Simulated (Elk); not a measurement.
**SrO under changes of volume**

One of the cells (16.901 Å³/atom); the others are scaled copies at fixed shape and fractional positions:

```xyz
2
Lattice="0.0000 2.5663 2.5663 2.5663 0.0000 2.5663 2.5663 2.5663 0.0000" Properties=species:S:1:pos:R:3 pbc="T T T"
Sr    2.5663    2.5663    2.5663
O     0.0000    0.0000    0.0000
```

| Quantity | Value |
| --- | --- |
| Program | Elk 11.2.3 (patched build) |
| Functional | PBEsol |
| Potentials or basis | APW+lo converged |
| rgkmax | 10 |
| k mesh | 9 × 9 × 9 |
| Occupations | fermi-dirac, width 0.05 eV |
| Spin | no spin polarisation |

```csv
volume (Å³/atom),energy over the lowest point (meV/atom),gap on the mesh (eV)
15.887,?,?
16.225,5.84,3.23
16.563,0.77,3.25
16.901,0.00,3.26
17.239,3.10,3.27
17.577,9.59,3.28
17.915,19.20,3.29
```

Problem. What does the run at 15.887 Å³/atom give?

Solution. Energy over the lowest point 15.70 meV/atom; gap on the mesh 3.21 eV.

Worked out: A Birch-Murnaghan fit of order 3 (a polynomial in V^(-2/3)) to the other rows has its minimum at 16.79 Å³/atom with B0 = V·E''(V) = 94 GPa and B' = 4.6. It gives 15.72 meV/atom at 15.887 Å³/atom, against the run's 15.70. A straight line through the other rows of the gap, of slope 0.578 eV per unit of ln V, extrapolates to 3.22 eV, against the run's 3.21.

Energies are extrapolated to zero smearing.

Caveats: an odd mesh through Γ misses points on the zone boundary, where band edges often lie. Spin-orbit coupling on Sr is left out.

Run times: 7 timed runs behind this (PBEsol equation of state; inputs of 2 atoms) needed 42 to 46 s of wall time each (median 43 s), on 2 threads of Intel Xeon Platinum 8259CL (Skylake/Cascade Lake). Launch command: `OMP_NUM_THREADS=2 elk`. The hosts were shared with other jobs.
